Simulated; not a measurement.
# Relaxed lattice of Al3Cu2 against the functional

Method: plane-wave DFT with PAW (420 eV, 500 eV for r²SCAN). Each run relaxes cell and atoms to zero pressure from this start:

```cif
data_structure
_symmetry_space_group_name_H-M 'P 1'
_symmetry_Int_Tables_number 1
_cell_length_a 4.0920
_cell_length_b 4.0920
_cell_length_c 4.9928
_cell_angle_alpha 90.000
_cell_angle_beta 90.000
_cell_angle_gamma 120.000
_cell_volume 72.40
loop_
_atom_site_label
_atom_site_type_symbol
_atom_site_fract_x
_atom_site_fract_y
_atom_site_fract_z
_atom_site_occupancy
Al1 Al 0.00000 0.00000 0.00000 1
Al2 Al 0.33333 0.66667 0.34993 1
Al3 Al 0.66667 0.33333 0.65007 1
Cu1 Cu 0.33333 0.66667 0.83951 1
Cu2 Cu 0.66667 0.33333 0.16049 1
```

- Γ-centred k-mesh: 12×12×8
- occupation rule: Gaussian smearing, 0.1 eV
- spin treatment: unpolarised

Lengths are those of the conventional cell, space group P-3m1.

Q: Order by relaxed volume, smallest first.
A. r2SCAN
B. LDA
C. PBE
D. PBEsol

A: B (14.05 Å³/atom), D (14.50 Å³/atom), A (14.54 Å³/atom), C (14.98 Å³/atom).

| functional | a (Å) | c (Å) | volume (Å³/atom) | gap on mesh (eV) |
| --- | --- | --- | --- | --- |
| LDA | 4.055 | 4.933 | 14.05 | metal |
| PBEsol | 4.099 | 4.982 | 14.50 | metal |
| PBE | 4.143 | 5.040 | 14.98 | metal |
| r2SCAN | 4.102 | 4.990 | 14.54 | metal |

Cost: 4 runs of about 5.3 core-minutes in all, on Intel Xeon Processor @ 2.70GHz (shared hosts).